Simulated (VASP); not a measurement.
# KNbO3 (Pm-3m) in VASP: a series of runs, part 3 of 3

VASP 6.6.1.

## 5. Band structure, PBE

The input, POSCAR:

```
KNbO3
1.0
    4.0291827800      0.0000000000      0.0000000000
    0.0000000000      4.0291827800      0.0000000000
    0.0000000000      0.0000000000      4.0291827800
Nb K O
1 1 3
Direct
    0.5000000000      0.5000000000      0.5000000000
    0.0000000000      0.0000000000      0.0000000000
    0.5000000000      0.5000000000      0.0000000000
    0.5000000000      0.0000000000      0.5000000000
    0.0000000000      0.5000000000      0.5000000000
```

The input, INCAR.step1:

```
SYSTEM = KNbO3
ALGO     = Fast           ! electronic algorithm
EDIFF    = 1E-7           ! SCF threshold, eV
ENCUT    = 900            ! plane-wave cutoff, eV
GGA      = PE             ! functional
ISIF     = 2              ! what is computed and relaxed
ISMEAR   = -1             ! smearing method
LASPH    = .True.         ! aspherical terms in the spheres
LCHARG   = .True.         ! write CHGCAR
LMAXMIX  = 4              ! l up to which the mixer works
LREAL    = .False.        ! projectors in reciprocal space
LWAVE    = .False.        ! write WAVECAR
NBANDS   = 26             ! bands
NELM     = 60             ! most SCF steps
PREC     = Accurate       ! precision mode
SIGMA    = 0.05           ! smearing width, eV
```

The input, KPOINTS.step1:

```
k-points
0
Gamma
  5 5 5
  0 0 0
```

The input, INCAR.step2:

```
SYSTEM = KNbO3
ALGO     = Fast           ! electronic algorithm
EDIFF    = 1E-7           ! SCF threshold, eV
ENCUT    = 900            ! plane-wave cutoff, eV
GGA      = PE             ! functional
ICHARG   = 11             ! starting density
ISIF     = 2              ! what is computed and relaxed
ISMEAR   = 0              ! smearing method
LASPH    = .True.         ! aspherical terms in the spheres
LCHARG   = .False.        ! write CHGCAR
LMAXMIX  = 4              ! l up to which the mixer works
LREAL    = .False.        ! projectors in reciprocal space
LWAVE    = .False.        ! write WAVECAR
NBANDS   = 26             ! bands
NELM     = 60             ! most SCF steps
PREC     = Accurate       ! precision mode
SIGMA    = 0.05           ! smearing width, eV
```

The input, KPOINTS.step2:

```
path GXMGRX,MR
15
line-mode
reciprocal
 0.0000000000  0.0000000000  0.0000000000  G
 0.0000000000  0.5000000000  0.0000000000  X

 0.0000000000  0.5000000000  0.0000000000  X
 0.5000000000  0.5000000000  0.0000000000  M

 0.5000000000  0.5000000000  0.0000000000  M
 0.0000000000  0.0000000000  0.0000000000  G

 0.0000000000  0.0000000000  0.0000000000  G
 0.5000000000  0.5000000000  0.5000000000  R

 0.5000000000  0.5000000000  0.5000000000  R
 0.0000000000  0.5000000000  0.0000000000  X

 0.5000000000  0.5000000000  0.0000000000  M
 0.5000000000  0.5000000000  0.5000000000  R
```

Potentials or basis: VASP PAW PBE potentials, release 64 (Nb_pv, K_pv, O).

Run with:

```sh
$ cat potpaw_PBE.64/Nb_pv/POTCAR potpaw_PBE.64/K_pv/POTCAR potpaw_PBE.64/O/POTCAR > POTCAR
$ cp INCAR.step1 INCAR
$ cp KPOINTS.step1 KPOINTS
$ mpirun -np 1 vasp_std > vasp.out
$ cp INCAR.step2 INCAR
$ cp KPOINTS.step2 KPOINTS
$ mpirun -np 1 vasp_std > vasp.out
```

It took 5.3 min on 1 thread of Intel Xeon Platinum 8259CL at 2.50GHz (Skylake/Cascade Lake), shared host; peak memory 0.48 GiB.

The run converged. Its results:

```yaml
Band_gap_on_the_k_mesh: 1.56 eV, indirect (least direct gap 2.01 eV)
Band_gap_along_the_path: 1.45 eV, indirect (least direct gap 2.01 eV)
```

Levels at the corners of the path, in eV from the valence-band top:
```csv
point,band 14,band 15,band 16,band 17,band 18,band 19,band 20,band 21,band 22,band 23
Γ,-0.99,-0.99,-0.56,-0.56,-0.56,1.45,1.45,1.45,5.09,5.09
X,-2.13,-2.04,-1.41,-0.76,-0.76,1.56,4.00,4.00,5.11,7.76
X,-2.13,-2.04,-1.41,-0.76,-0.76,1.56,4.00,4.00,5.11,7.76
M,-2.76,-1.48,-1.36,-1.36,-0.04,4.03,4.03,5.04,6.39,9.96
M,-2.76,-1.48,-1.36,-1.36,-0.04,4.03,4.03,5.04,6.39,9.96
Γ,-0.99,-0.99,-0.56,-0.56,-0.56,1.45,1.45,1.45,5.09,5.09
Γ,-0.99,-0.99,-0.56,-0.56,-0.56,1.45,1.45,1.45,5.09,5.09
R,-3.83,-3.83,0.00,0.00,0.00,5.14,5.14,5.14,8.96,8.96
R,-3.83,-3.83,0.00,0.00,0.00,5.14,5.14,5.14,8.96,8.96
X,-2.13,-2.04,-1.41,-0.76,-0.76,1.56,4.00,4.00,5.11,7.76
M,-2.76,-1.48,-1.36,-1.36,-0.04,4.03,4.03,5.04,6.39,9.96
R,-3.83,-3.83,0.00,0.00,0.00,5.14,5.14,5.14,8.96,8.96
```

Caveat: the log is that of the step along the path at fixed density, whose energy, stress, charges and moments have no meaning; the mesh misses the band edges, which the band path finds closer together.

## 6. Summary

```csv
task,level,potentials or basis,cell,cutoff (eV),smearing,ions in elastic constants,gap on the mesh (eV)
phonons,LDA,"VASP PAW LDA potentials, release 64 (Nb_sv, K_sv, O)",relaxed,600,gaussian 0.02 eV,-,-
elastic constants,LDA,"VASP PAW LDA potentials, release 64 (Nb_sv, K_sv, O)",relaxed,600,gaussian 0.02 eV,relaxed,-
band structure,PBE,"VASP PAW PBE potentials, release 64 (Nb_sv, K_sv, O)",as given,900,fermi-dirac 0.05 eV,-,1.61
band structure,PBE,"VASP PAW PBE potentials, release 64 (Nb_pv, K_pv, O)",as given,900,fermi-dirac 0.05 eV,-,1.56
```

Alike in all rows: no spin polarisation; k mesh 5 × 5 × 5.

Caveats: some modes are imaginary (some runs); the mesh misses the band edges, which the band path finds closer together (some runs).

Total energies depend on the potentials used, so only differences within one code and one set of settings carry meaning.
